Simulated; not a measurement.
Runs of the program on HfS. It takes space group P-6m2 (No. 187, hexagonal). Conventional cell: a = 3.385 Å, b = 3.385 Å, c = 3.429 Å, α = 90.00°, β = 90.00°, γ = 120.00°. Around Hf (site symmetry -6m2) lie 6 S at 2.60 Å. S (site symmetry -6m2) has 6 Hf at 2.60 Å as nearest neighbours. The cell comes from a database or a generator and needn't be the stable form of this composition.

```tsv
task	level	spin	cell	k mesh	points for each segment of the path	gap on the mesh (eV)	pressure (GPa)	relaxed volume (Å³/atom)
single point	PBE0	off	as given	5 × 5 × 4	-	none	0.3	-
single point	PBEsol0	off	as given	5 × 5 × 4	-	none	-3.7	-
single point	B3LYP	off	as given	5 × 5 × 4	-	none	6.8	-
single point	PBE0	SOC, no magnetisation	as given	4 × 4 × 4	-	1.09	0.3	-
band structure	HSE06	off	as given	5 × 5 × 4	4	none	0.3	-
relaxation of cell and atoms	B3LYP	off	relaxed	5 × 5 × 4	-	none	0.0	(a)
relaxation of cell and atoms	HSE06	off	relaxed	5 × 5 × 4	-	none	0.0	17.04
relaxation of cell and atoms	PBE0	off	relaxed	5 × 5 × 4	-	none	0.0	17.04
```

Alike in all rows: potentials or basis built-in PAW; cutoff (eV) 420; smearing fermi-dirac 0.05 eV; the mesh is coarse, so values aren't converged.

Q: Fill in the values left out.

A: (a) 17.74.

Caveats: all runs use coarse meshes; the PAW data sets come from PBE, with cores solved anew for the run's functional, which leaves a small shift of forces and pressure; the thresholds are loose for stress (some runs); the plane-wave basis is chosen anew once the cell has moved, so the energies of steps on either side of that aren't comparable (some runs); spin-orbit coupling is left out, which moves the levels of the heavy elements (some runs).

A k mesh can miss the band edges, and rows without SOC leave out spin-orbit coupling on Hf.

A gap of «none» marks a metal or a gap under the smearing width.

Timing: 8 timed runs behind this (inputs of 2 atoms) took 12 s to 3.1 min of wall time each (median 79 s), on 2 threads of AMD EPYC 7R13 (Zen 3) or Arm Neoverse V1, plus one NVIDIA H100 GPU for 7 of the runs. Among them: PBEsol0 single point, 12 s on one NVIDIA H100 GPU, with 2 threads; HSE06 band structure, 71 s on one NVIDIA H100 GPU, with 2 threads; HSE06 cell relaxation, 83 s on one NVIDIA H100 GPU, with 2 threads; PBE0 cell relaxation, 3.1 min on one NVIDIA H100 GPU, with 2 threads. This isn't a like-for-like benchmark. The hosts were shared, and the program was a development build.
